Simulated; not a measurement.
The system is GdZn.

```
CELL_PARAMETERS angstrom
3.61800 0.00000 0.00000
0.00000 3.61800 0.00000
0.00000 0.00000 3.61800
ATOMIC_POSITIONS crystal
Gd 0.00000 0.00000 0.00000
Zn 0.50000 0.50000 0.50000
```

Base run:

- Program: an electronic-structure code
- Functional: PBEsol
- Potentials or basis: built-in PAW
- Cutoff: 420 eV (not typed: the program's choice for these potentials)
- k mesh: 6 × 6 × 6
- Occupations: fermi-dirac, width 0.05 eV
- Spin: collinear spin, ferromagnetic start
- Starting moments: [14.0, 0.0] μB
- Fixed moment: 14 μB

Its results: pressure 20.8 GPa; site moments Gd +8.55; Zn +2.94 μB.

Task: After a change of settings the same cell gave: pressure -1.6 GPa; site moments Gd +7.61; Zn +0.29 μB. Which change was it?
A. fixed moment from 14 μB to 1.8 μB; moments at the start from [14.0, 0.0] to [1.8, 0.0]
B. fixed moment from 14 μB to 7 μB; moments at the start from [14.0, 0.0] to [7.0, 0.0]
C. fixed moment from 14 μB to 3.5 μB; moments at the start from [14.0, 0.0] to [3.5, 0.0]
D. fixed moment from 14 μB to 8.8 μB; moments at the start from [14.0, 0.0] to [8.8, 0.0]

Result: D.

Caveats: the total moment is fixed, so each spin has its own Fermi level; the PAW data sets come from PBE, with cores solved anew for the run's functional, which leaves a small shift of forces and pressure; the thresholds are loose for stress.

Run times: 7 timed runs behind this (PBEsol single point; inputs of 2 atoms) took 2.4 to 6.2 s of wall time each (median 2.8 s), on 2 threads of Arm Neoverse V1. Launch command: `dft run input.yaml --threads 2 --pin off --max-ram 5632MiB --backend cpu --events-out ev --progress --plain --runs-dir out`. The hosts were shared, and the program was a development build.
